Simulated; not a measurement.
## Choice of functional: Hf

```
Hf
1.0
    -1.76749    1.76749    1.76749
     1.76749   -1.76749    1.76749
     1.76749    1.76749   -1.76749
Hf
1
Direct
  0.00000 0.00000 0.00000
```

The cell is the one relaxed in the Materials Project (mp-100), not relaxed further here; entries there can be hypothetical.

No spin–orbit coupling, which matters for the heavy atoms here.

One fixed cell is solved with several functionals by LAPW (all electrons), scalar-relativistically. A positive pressure means that the functional wants a larger cell.

The runs use a Γ-centred 14×14×14 k mesh, Fermi–Dirac smearing of 0.05 eV, basis error target 0.5 meV/atom, no spin polarisation.

| setting | P (GPa) | lowest level at Γ above −25 eV, from the valence-band top or, without a gap, the Fermi level (eV) |
| --- | --- | --- |
| LDA | -7.90 | -11.48 |
| PBEsol | ? | -11.43 |
| r²SCAN | 0.39 | ? |
| PBE | 0.91 | -11.46 |

Q: Fill in "lowest level at Γ above −25 eV, from the valence-band top or, without a gap, the Fermi level (eV)" for the row "r²SCAN".

A: -11.74.

Q: Fill in "P (GPa)" for the row "PBEsol".

A: -3.79.

Time and hardware: 4 timed runs behind this needed 8.1 to 16 s of wall time each, on one thread (processor not recorded). Launch command: `dft run input.yaml --threads 1 --pin off --max-ram 2048MiB --backend cpu --events-out ev --progress --plain --runs-dir out`. The program was a development build.
